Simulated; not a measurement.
# SiO2: one atom moved over a plane

This session takes SiO2 and sets out to map the energy of atom 1 (Si) over a plane.

Program: an electronic-structure code. Level of theory: DFT r2SCAN, scalar-relativistic, plane waves, PAW. These are calculated values, not measurements.

1 further run of the same task is left out (set aside as unsound or not needed). Runs told in other sessions of the task aren't counted.

**1. The system as given**

The structure is tetragonal, space group I-42d (No. 122). The conventional cell has a = 4.946 Å, b = 4.946 Å, c = 7.313 Å, α = 90.00°, β = 90.00°, γ = 90.00°. Si (site symmetry -4) is surrounded by 4 O at 1.61 Å. Around O (site symmetry 2) lie 2 Si at 1.61 Å.

As a file:

```cif
data_structure
_symmetry_space_group_name_H-M 'P 1'
_symmetry_Int_Tables_number 1
_cell_length_a 5.0599
_cell_length_b 5.0599
_cell_length_c 5.0599
_cell_angle_alpha 121.478
_cell_angle_beta 121.478
_cell_angle_gamma 87.459
_cell_volume 89.46
loop_
_atom_site_label
_atom_site_type_symbol
_atom_site_fract_x
_atom_site_fract_y
_atom_site_fract_z
_atom_site_occupancy
Si1 Si 0.00000 0.00000 0.00000 1
Si2 Si 0.75000 0.25000 0.50000 1
O1 O 0.97317 0.62500 0.84817 1
O2 O 0.37500 0.22317 0.34817 1
O3 O 0.77683 0.12500 0.15183 1
O4 O 0.87500 0.02683 0.65183 1
```

It is the result of an earlier relaxation at this level (volume 14.91 Å³/atom; gap on the mesh: 6.56 eV).

**2. The reference cell**

The reference gives a free energy of -3560.1586 eV, pressure 0.00 GPa, largest force 0.001 eV/Å and gap on the mesh 6.56 eV. It was computed beforehand with the settings of the runs below.

**3. Next: one atom moved over a plane**

Atom 1 (Si) is moved by p along (0.707, 0.707, 0.000) and q along (0.000, 0.000, 1.000) (Å), all else fixed; its images in the other cells move with it. Points alike by symmetry are run once.

**4. p = -0.200, q = -0.200**

input.yaml reads:

```yaml
crystal:
  lattice:
    - [-2.4732446449, 2.4732446449, 3.6563572106]
    - [2.4732446449, -2.4732446449, 3.6563572106]
    - [2.4732446449, 2.4732446449, -3.6563572106]
  atoms:
    - { symbol: Si, position: [-0.0559398735, -0.0559398735, -0.0571804963] }
    - { symbol: Si, position: [0.75, 0.25, 0.5] }
    - { symbol: O, position: [0.9731664718, 0.625, 0.8481664718] }
    - { symbol: O, position: [0.375, 0.2231664718, 0.3481664718] }
    - { symbol: O, position: [0.7768335282, 0.125, 0.1518335282] }
    - { symbol: O, position: [0.875, 0.0268335282, 0.6518335282] }
basis:
  ecutwfc: 500
kpoints:
  mp_grid: { grid: [6, 6, 6] }
hamiltonian:
  xc: r2scan
scf:
  occupations: { method: gaussian, width: 0.05 }
output:
  forces: true
  stress: true
  eigenvalues: true
```

On the command line:

```
$ dft run input.yaml --threads 2 --pin off --max-ram 5120MiB --backend cpu --events-out ev --progress --plain --runs-dir out
```

Further runs follow: At p = -0.200, q = 0.000; At p = -0.200, q = 0.200; At p = 0.000, q = -0.200; At p = -0.200, q = -0.100; At p = -0.200, q = 0.100; point p = -0.100, q = -0.200; At p = -0.100, q = 0.000; point p = -0.100, q = 0.200; At p = 0.000, q = -0.100; point p = -0.100, q = -0.100; At p = -0.100, q = 0.100.

Q: Predict the outcome of this session. Wanted: highest point; lowest point away from the origin.

**Answer**, as computed:

| quantity | value |
| --- | --- |
| highest point | 2.546 eV/cell at (p, q) = (-0.200, 0.200) |
| lowest point away from the origin | 0.226 eV/cell at (0.000, -0.100) |

In words: No computed point lies below the origin. Read as harmonic, the points at ±0.100 Å give force constants of 46.59 eV/Å² along p and 45.22 eV/Å² along q, so the site is nearly isotropic in this plane. The gap on the mesh runs from 5.55 to 6.56 eV over the map. Where forces pass 15 eV/Å atoms stand far too close, the PAW spheres overlap strongly and those numbers are rough.

Timing: 12 of the runs behind this (r2SCAN single point; inputs of 6 atoms) took 13 to 29 s of wall time each (median 22 s), on 2 threads of AMD EPYC 7R43 (Zen 3). The hosts were shared, so the times are rough. The program was a development build.
